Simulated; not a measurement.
Theory: DFT PBE, scalar-relativistic, plane waves, PAW. Cutoff 420 eV, Γ-centred meshes of about 0.25 Å⁻¹ or finer for metals and 0.3 Å⁻¹ for insulators (2π included), Gaussian smearing. No spin polarisation.

Temperature and zero-point effects are left out.

Two relaxed structures of Al2Pt:

A. Space group I4/mmm (No. 139), tetragonal, a = 3.413 Å, c = 7.903 Å. Al is surrounded by 1 Al at 2.57 Å, 5 Pt at 2.67–2.73 Å and 4 Al at 2.78 Å; Pt is surrounded by 10 Al at 2.67–2.73 Å and 4 Pt at 3.41 Å.

B. Space group Fm-3m (No. 225), cubic, a = 5.946 Å. Al has 4 Pt at 2.57 Å and 6 Al at 2.97 Å; Pt is surrounded by 8 Al at 2.57 Å.

Question: Which would you expect to be lower, and how large is the difference?

Answer: B is lower, by 172 meV/atom. A has space group I4/mmm (No. 139), 15.3 Å³/atom and no gap on its mesh; B has the fluorite type, space group Fm-3m (No. 225), 17.5 Å³/atom and no gap. Counting all near atoms (those within 1.25 times the shortest distance at each site; a plus sign parts nearer from farther groups), A has Al 10, Pt 10 and B has Al 4+6, Pt 8. The lower one is the more open, so pressure narrows the difference. Both come from trial cells of a structure search. B has the structure into which a cell as deposited in COD relaxes.

Spin–orbit coupling, which can matter for Pt, is left out. With atoms moved at random, B came back. A had no clear such test and can be a saddle point.

Wall-clock times, where recorded: PBE cell relaxation (4 runs, 3 atoms), 3.3 to 15 s each on one thread; PBE phonon run, 18 s on 3 threads. They ran on AMD EPYC 9R45 (Zen 5). Launch command of the longest: `dft run input.yaml --threads 3 --pin off --max-ram 7680MiB --backend cpu --events-out ev --progress --plain --runs-dir out`. This isn't a like-for-like benchmark. The hosts were shared, so the times are rough. The program was a development build.
